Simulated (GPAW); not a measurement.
# ZrTiN2 (P4/mmm) in GPAW: a series of runs

Runs on ZrTiN2. Level: PBEsol. Tasks: relaxation of cell and atoms.

Program: GPAW 26.7.0. These are calculated values, not measurements. Logs are shortened: lines on timing, memory, paths and dates and some standing lists are left out, and cuts for length are marked. The log counts tension as positive stress, the text compression.

### Step 1. The crystal as given

It takes space group P4/mmm (No. 123, tetragonal). The conventional cell has a = 3.159 Å, b = 3.159 Å, c = 4.460 Å, α = 90.00°, β = 90.00°, γ = 90.00°. Around Zr (site symmetry 4/mmm) lie 6 N at 2.23 Å. Ti (site symmetry 4/mmm) has 6 N at 2.23 Å as nearest neighbours. Around N (site symmetry 4/mmm) lie 2 Ti at 2.23 Å and 4 Zr at 2.23 Å. N (site symmetry 4/mmm) is surrounded by 2 Zr at 2.23 Å and 4 Ti at 2.23 Å.

The cell comes from a database or a generator and needn't be the stable form of this composition.

### Step 2. Relaxation of cell and atoms, PBEsol, target pressure 10 GPa, at which the enthalpy is minimised

run.py

```python
from ase import Atoms
from ase.filters import FrechetCellFilter
from ase.io import write
from ase.optimize import BFGS
from ase.units import GPa
from gpaw import GPAW, PW, setup_paths

setup_paths.insert(0, '.')

atoms = Atoms(['Zr', 'Ti', 'N', 'N'],
              cell=[[3.158743, 0.0, 0.0],
                    [0.0, 3.158743, 0.0],
                    [0.0, 0.0, 4.459663]],
              scaled_positions=[[0.0, 0.0, 0.0],
                                [0.5, 0.5, 0.5],
                                [0.5, 0.5, 0.0],
                                [0.0, 0.0, 0.5]],
              pbc=True)

calc = GPAW(mode=PW(800),
            xc='PBEsol',
            kpts={'size': (6, 6, 5), 'gamma': True},
            occupations={'name': 'fermi-dirac', 'width': 0.05},
            nbands=33,
            convergence={'density': 1e-05, 'forces': 0.0001},
            maxiter=150,
            txt='gpaw.txt')
atoms.calc = calc
opt = BFGS(FrechetCellFilter(atoms, scalar_pressure=10 * GPa), trajectory='relax.traj', logfile='-')
done = opt.run(fmax=0.02, steps=60)
calc.write('gs.gpw')
write('result.traj', atoms)
print('Converged:', done)
print('Cell:', atoms.cell.cellpar().round(4))
print('Volume:', round(atoms.get_volume(), 4))
print(atoms.get_scaled_positions().round(5))
```

Potentials or basis: PAW data sets generated in the run's folder for this functional, pw.

The run is started by

```bash
gpaw-setup -f PBEsol N Ti Zr
OMP_NUM_THREADS=1 python run.py
```

gpaw.txt:

```text
__  _  _
 | _ |_)|_||  |
 |__||  | ||/\| - 26.7.0

Input parameters:
  mode=PW(ecut=800.0),
  convergence={'density': 1e-05, 'forces': 0.0001},
  kpts=MonkhorstPack(size=(6, 6, 5), gamma=True),
  maxiter=150,
  nbands=33,
  occupations=Occupations(name='fermi-dirac', width=0.05),
  xc=XC(name='PBEsol')

Diagonalizing LCAO Hamiltonian
Converting LCAO to pw mode
   .-------.
  /|       |
 * |       |
 | |  Ti   |
 | |       |
 N .-------.
 |/   N   /
 Zr------*

Atoms  # Å, Bohr magnetons
|   | symbol |        x |        y |        z |    initial magnetic moments |
|---|--------|----------|----------|----------|-----------------------------|
| 0 |     Zr | 0.000000 | 0.000000 | 0.000000 | ( 0.0000,  0.0000,  0.0000) |
| 1 |     Ti | 1.579371 | 1.579371 | 2.229831 | ( 0.0000,  0.0000,  0.0000) |
| 2 |      N | 1.579371 | 1.579371 | 0.000000 | ( 0.0000,  0.0000,  0.0000) |
| 3 |      N | 0.000000 | 0.000000 | 2.229831 | ( 0.0000,  0.0000,  0.0000) |

Unit cell  # Å
| periodic |        x |        y |        z |  lengths |    angles |
|----------|----------|----------|----------|----------|-----------|
|      yes | 3.158743 | 0.000000 | 0.000000 | 3.158743 | 90.000000 |
|      yes | 0.000000 | 3.158743 | 0.000000 | 3.158743 | 90.000000 |
|      yes | 0.000000 | 0.000000 | 4.459663 | 4.459663 | 90.000000 |

Number of symmetries: 16
Symmetry operations  # r_c * U_cc + t_c -> r_c
|    | kind |            matrix            |
|----|------|------------------------------|
|  0 |  E   |  1, 0, 0,  0, 1, 0,  0, 0, 1 |
|  1 |  σ   |  1, 0, 0,  0, 1, 0,  0, 0,-1 |
|  2 |  σ   |  1, 0, 0,  0,-1, 0,  0, 0, 1 |
|  3 |  C2  |  1, 0, 0,  0,-1, 0,  0, 0,-1 |
|  4 |  σ   |  0, 1, 0,  1, 0, 0,  0, 0, 1 |
|  5 |  C2  |  0, 1, 0,  1, 0, 0,  0, 0,-1 |
|  6 |  C4  |  0, 1, 0, -1, 0, 0,  0, 0, 1 |
|  7 |  S4  |  0, 1, 0, -1, 0, 0,  0, 0,-1 |
|  8 |  C4  |  0,-1, 0,  1, 0, 0,  0, 0, 1 |
[... 225 lines left out ...]
No gap
No difference between direct/indirect transitions

Stress tensor  # eV/Ang^3
|        x |        y |        z |
|----------|----------|----------|
| 0.062017 | 0.000000 | 0.000000 |
| 0.000000 | 0.062017 | 0.000000 |
| 0.000000 | 0.000000 | 0.086618 |

Forces  # eV/Ang
|       x |       y |       z |
|---------|---------|---------|
| 0.00000 | 0.00000 | 0.00000 |  # Zr   0
| 0.00000 | 0.00000 | 0.00000 |  # Ti   1
| 0.00000 | 0.00000 | 0.00000 |  # N    2
| 0.00000 | 0.00000 | 0.00000 |  # N    3

Interpolating wave functions to new cell
   .-------.
  /|       |
 * |       |
 | |  Ti   |
 N |       |
 | .-------.
 |/   N   /
 Zr------*

Atoms  # Å, Bohr magnetons
|   | symbol |        x |        y |        z |    initial magnetic moments |
|---|--------|----------|----------|----------|-----------------------------|
| 0 |     Zr | 0.000000 | 0.000000 | 0.000000 | ( 0.0000,  0.0000,  0.0000) |
| 1 |     Ti | 1.571583 | 1.571583 | 2.216668 | ( 0.0000,  0.0000,  0.0000) |
| 2 |      N | 1.571583 | 1.571583 | 0.000000 | ( 0.0000,  0.0000,  0.0000) |
| 3 |      N | 0.000000 | 0.000000 | 2.216668 | ( 0.0000,  0.0000,  0.0000) |

Unit cell  # Å
| periodic |        x |        y |        z |  lengths |    angles |
|----------|----------|----------|----------|----------|-----------|
|      yes | 3.143166 | 0.000000 | 0.000000 | 3.143166 | 90.000000 |
|      yes | 0.000000 | 3.143166 | 0.000000 | 3.143166 | 90.000000 |
|      yes | 0.000000 | 0.000000 | 4.433335 | 4.433335 | 90.000000 |

Number of symmetries: 16
Symmetry operations  # r_c * U_cc + t_c -> r_c
|    | kind |            matrix            |
|----|------|------------------------------|
|  0 |  E   |  1, 0, 0,  0, 1, 0,  0, 0, 1 |
|  1 |  σ   |  1, 0, 0,  0, 1, 0,  0, 0,-1 |
|  2 |  σ   |  1, 0, 0,  0,-1, 0,  0, 0, 1 |
|  3 |  C2  |  1, 0, 0,  0,-1, 0,  0, 0,-1 |
|  4 |  σ   |  0, 1, 0,  1, 0, 0,  0, 0, 1 |
|  5 |  C2  |  0, 1, 0,  1, 0, 0,  0, 0,-1 |
[... 254 lines left out ...]
| 0 |     Zr |  0.000000 |  0.000000 |  0.000000 | ( 0.0000,  0.0000,  0.0000) |
| 1 |     Ti |  1.538862 |  1.538862 |  2.160229 | ( 0.0000,  0.0000,  0.0000) |
| 2 |      N |  1.538862 |  1.538862 | -0.000000 | ( 0.0000,  0.0000,  0.0000) |
| 3 |      N | -0.000000 | -0.000000 |  2.160229 | ( 0.0000,  0.0000,  0.0000) |

Unit cell  # Å
| periodic |         x |        y |         z |  lengths |    angles |
|----------|-----------|----------|-----------|----------|-----------|
|      yes |  3.077724 | 0.000000 | -0.000000 | 3.077724 | 90.000000 |
|      yes | -0.000000 | 3.077724 | -0.000000 | 3.077724 | 90.000000 |
|      yes | -0.000000 | 0.000000 |  4.320457 | 4.320457 | 90.000000 |

Number of symmetries: 16
Symmetry operations  # r_c * U_cc + t_c -> r_c
|    | kind |            matrix            |
|----|------|------------------------------|
|  0 |  E   |  1, 0, 0,  0, 1, 0,  0, 0, 1 |
|  1 |  σ   |  1, 0, 0,  0, 1, 0,  0, 0,-1 |
|  2 |  σ   |  1, 0, 0,  0,-1, 0,  0, 0, 1 |
|  3 |  C2  |  1, 0, 0,  0,-1, 0,  0, 0,-1 |
|  4 |  σ   |  0, 1, 0,  1, 0, 0,  0, 0, 1 |
|  5 |  C2  |  0, 1, 0,  1, 0, 0,  0, 0,-1 |
|  6 |  C4  |  0, 1, 0, -1, 0, 0,  0, 0, 1 |
|  7 |  S4  |  0, 1, 0, -1, 0, 0,  0, 0,-1 |
|  8 |  C4  |  0,-1, 0,  1, 0, 0,  0, 0, 1 |
[... 244 lines left out ...]
            Ti
       N
            N
       Zr

Atoms  # Å, Bohr magnetons
|   | symbol |         x |        y |        z |    initial magnetic moments |
|---|--------|-----------|----------|----------|-----------------------------|
| 0 |     Zr |  0.000000 | 0.000000 | 0.000000 | ( 0.0000,  0.0000,  0.0000) |
| 1 |     Ti |  1.541927 | 1.541927 | 2.164694 | ( 0.0000,  0.0000,  0.0000) |
| 2 |      N |  1.541927 | 1.541927 | 0.000000 | ( 0.0000,  0.0000,  0.0000) |
| 3 |      N | -0.000000 | 0.000000 | 2.164694 | ( 0.0000,  0.0000,  0.0000) |

Unit cell  # Å
| periodic |         x |         y |        z |  lengths |    angles |
|----------|-----------|-----------|----------|----------|-----------|
|      yes |  3.083854 | -0.000000 | 0.000000 | 3.083854 | 90.000000 |
|      yes | -0.000000 |  3.083854 | 0.000000 | 3.083854 | 90.000000 |
|      yes | -0.000000 |  0.000000 | 4.329389 | 4.329389 | 90.000000 |

Number of symmetries: 16
Symmetry operations  # r_c * U_cc + t_c -> r_c
|    | kind |            matrix            |
|----|------|------------------------------|
|  0 |  E   |  1, 0, 0,  0, 1, 0,  0, 0, 1 |
|  1 |  σ   |  1, 0, 0,  0, 1, 0,  0, 0,-1 |
|  2 |  σ   |  1, 0, 0,  0,-1, 0,  0, 0, 1 |
|  3 |  C2  |  1, 0, 0,  0,-1, 0,  0, 0,-1 |
|  4 |  σ   |  0, 1, 0,  1, 0, 0,  0, 0, 1 |
|  5 |  C2  |  0, 1, 0,  1, 0, 0,  0, 0,-1 |
|  6 |  C4  |  0, 1, 0, -1, 0, 0,  0, 0, 1 |
|  7 |  S4  |  0, 1, 0, -1, 0, 0,  0, 0,-1 |
|  8 |  C4  |  0,-1, 0,  1, 0, 0,  0, 0, 1 |
[... 166 lines left out ...]
SCF iterations
|iter     | |      energy | eigst |  dens |force |
|---------|-|-------------|-------|-------|------|
|iter:   1| |  -39.880827 | -2.01 |       |      |
|iter:   2| |  -39.880363 | -4.41 | -2.48 |      |
|iter:   3| |  -39.878699c| -4.07 | -2.52 |      |
|iter:   4| |  -39.878759c| -4.83 | -3.07 |      |
|iter:   5| |  -39.878540c| -5.52 | -3.11 |      |
|iter:   6| |  -39.878558c| -6.62 | -3.77 |      |
|iter:   7| |  -39.878560c| -7.01 | -4.13 |      |
|iter:   8| |  -39.878561c| -8.06c| -4.62 |      |
|iter:   9| |  -39.878561c| -9.06c| -5.00 |      |
|iter:  10| |  -39.878561c| -8.82c| -5.59c|      |
|iter:  11| |  -39.878561c|-10.06c| -6.10c|-28.38c|

Converged in 11 steps
Energy contributions relative to reference atoms: (reference = -123987.538708)

Energy contributions:
  Kinetic:          43.372305
  Coulomb:         -43.762097
  Zero:              0.503324
  External:          0.000000
  Xc:              -39.986562
  Entropy:          -0.011061
  Spinorbit:         0.000000
  ----------------------------
  Free energy:     -39.884092
  Extrapolated:    -39.878561
[... 48 lines left out ...]
            Ti
       N
            N
       Zr

Atoms  # Å, Bohr magnetons
|   | symbol |         x |         y |         z |    initial magnetic moments |
|---|--------|-----------|-----------|-----------|-----------------------------|
| 0 |     Zr |  0.000000 |  0.000000 |  0.000000 | ( 0.0000,  0.0000,  0.0000) |
| 1 |     Ti |  1.541983 |  1.541983 |  2.164078 | ( 0.0000,  0.0000,  0.0000) |
| 2 |      N |  1.541983 |  1.541983 | -0.000000 | ( 0.0000,  0.0000,  0.0000) |
| 3 |      N | -0.000000 | -0.000000 |  2.164078 | ( 0.0000,  0.0000,  0.0000) |

Unit cell  # Å
| periodic |         x |         y |         z |  lengths |    angles |
|----------|-----------|-----------|-----------|----------|-----------|
|      yes |  3.083967 |  0.000000 | -0.000000 | 3.083967 | 90.000000 |
|      yes | -0.000000 |  3.083967 | -0.000000 | 3.083967 | 90.000000 |
|      yes | -0.000000 | -0.000000 |  4.328156 | 4.328156 | 90.000000 |

Number of symmetries: 16
Symmetry operations  # r_c * U_cc + t_c -> r_c
|    | kind |            matrix            |
|----|------|------------------------------|
|  0 |  E   |  1, 0, 0,  0, 1, 0,  0, 0, 1 |
|  1 |  σ   |  1, 0, 0,  0, 1, 0,  0, 0,-1 |
|  2 |  σ   |  1, 0, 0,  0,-1, 0,  0, 0, 1 |
|  3 |  C2  |  1, 0, 0,  0,-1, 0,  0, 0,-1 |
|  4 |  σ   |  0, 1, 0,  1, 0, 0,  0, 0, 1 |
|  5 |  C2  |  0, 1, 0,  1, 0, 0,  0, 0,-1 |
|  6 |  C4  |  0, 1, 0, -1, 0, 0,  0, 0, 1 |
|  7 |  S4  |  0, 1, 0, -1, 0, 0,  0, 0,-1 |
|  8 |  C4  |  0,-1, 0,  1, 0, 0,  0, 0, 1 |
[... 241 lines left out ...]
            Ti
       N
            N
       Zr

Atoms  # Å, Bohr magnetons
|   | symbol |         x |        y |         z |    initial magnetic moments |
|---|--------|-----------|----------|-----------|-----------------------------|
| 0 |     Zr |  0.000000 | 0.000000 |  0.000000 | ( 0.0000,  0.0000,  0.0000) |
| 1 |     Ti |  1.542805 | 1.542805 |  2.161389 | ( 0.0000,  0.0000,  0.0000) |
| 2 |      N |  1.542805 | 1.542805 | -0.000000 | ( 0.0000,  0.0000,  0.0000) |
| 3 |      N | -0.000000 | 0.000000 |  2.161389 | ( 0.0000,  0.0000,  0.0000) |

Unit cell  # Å
| periodic |         x |        y |         z |  lengths |    angles |
|----------|-----------|----------|-----------|----------|-----------|
|      yes |  3.085610 | 0.000000 |  0.000000 | 3.085610 | 90.000000 |
|      yes | -0.000000 | 3.085610 | -0.000000 | 3.085610 | 90.000000 |
|      yes | -0.000000 | 0.000000 |  4.322778 | 4.322778 | 90.000000 |

Number of symmetries: 16
Symmetry operations  # r_c * U_cc + t_c -> r_c
|    | kind |            matrix            |
|----|------|------------------------------|
|  0 |  E   |  1, 0, 0,  0, 1, 0,  0, 0, 1 |
|  1 |  σ   |  1, 0, 0,  0, 1, 0,  0, 0,-1 |
|  2 |  σ   |  1, 0, 0,  0,-1, 0,  0, 0, 1 |
|  3 |  C2  |  1, 0, 0,  0,-1, 0,  0, 0,-1 |
|  4 |  σ   |  0, 1, 0,  1, 0, 0,  0, 0, 1 |
|  5 |  C2  |  0, 1, 0,  1, 0, 0,  0, 0,-1 |
|  6 |  C4  |  0, 1, 0, -1, 0, 0,  0, 0, 1 |
|  7 |  S4  |  0, 1, 0, -1, 0, 0,  0, 0,-1 |
|  8 |  C4  |  0,-1, 0,  1, 0, 0,  0, 0, 1 |
[... 231 lines left out ...]
Forces  # eV/Ang
|        x |        y |       z |
|----------|----------|---------|
|  0.00000 |  0.00000 | 0.00000 |  # Zr   0
|  0.00000 |  0.00000 | 0.00000 |  # Ti   1
| -0.00000 |  0.00000 | 0.00000 |  # N    2
| -0.00000 | -0.00000 | 0.00000 |  # N    3

# Writing to gs.gpw (mode='')
```

Wall time 4.6 min (1 thread of Arm Neoverse V1, shared host); peak memory 0.31 GiB.

Results:

| Quantity | Value |
| --- | --- |
| Free energy | -39.8831 eV |
| Relaxed volume | 10.29 Å³/atom |
| Relaxed cell | a = 3.086 Å, b = 3.086 Å, c = 4.323 Å, α = 90.00°, β = 90.00°, γ = 90.00° |
| Space group after relaxing (to 0.05 Å) | P4/mmm (No. 123) |
| Energy change on relaxing (the enthalpy is what falls) | -3.7 meV/atom |
| Ionic steps | 6 |
| Pressure after relaxing | 10.1 GPa |
| Band gap on the k mesh | none (metal or under the smearing width) |

The path:
```csv
step,energy change (eV),largest force (eV/Å),pressure (GPa),volume (Å³)
1,0.0000,0.0000,-11.25,44.50
2,-0.0386,0.0000,-7.49,43.80
3,0.0024,0.0000,11.90,40.93
4,-0.0158,0.0000,9.94,41.17
5,-0.0153,0.0000,10.01,41.16
6,-0.0150,0.0000,10.07,41.16
```

Final structure:
```yaml
crystal:
  lattice:
    - [3.08561, 0.00000, 0.00000]
    - [0.00000, 3.08561, 0.00000]
    - [0.00000, 0.00000, 4.32278]
  atoms:
    - { symbol: Zr, position: [0.00000, 0.00000, 0.00000] }
    - { symbol: Ti, position: [0.50000, 0.50000, 0.50000] }
    - { symbol: N, position: [0.50000, 0.50000, 0.00000] }
    - { symbol: N, position: [0.00000, 0.00000, 0.50000] }
```

Levels at points of the mesh, in eV from the Fermi level:
| k point | band 14 | band 15 | band 16 | band 17 | band 18 | band 19 | band 20 | band 21 |
| --- | --- | --- | --- | --- | --- | --- | --- | --- |
| (0.00, 0.00, 0.00) | -3.22 | -2.46 | -2.46 | -2.31 | -0.62 | -0.62 | -0.53 | 0.66 |
| (0.50, 0.00, 0.00) | -5.62 | -5.08 | -4.14 | 0.62 | 1.17 | 1.47 | 2.47 | 2.48 |
| (0.50, 0.50, 0.00) | -3.46 | -3.46 | -3.03 | -3.03 | -2.56 | 1.66 | 2.07 | 2.25 |

Caveat: the real-space grid changes only in steps as the cell moves.

[end of part 1 of 2]
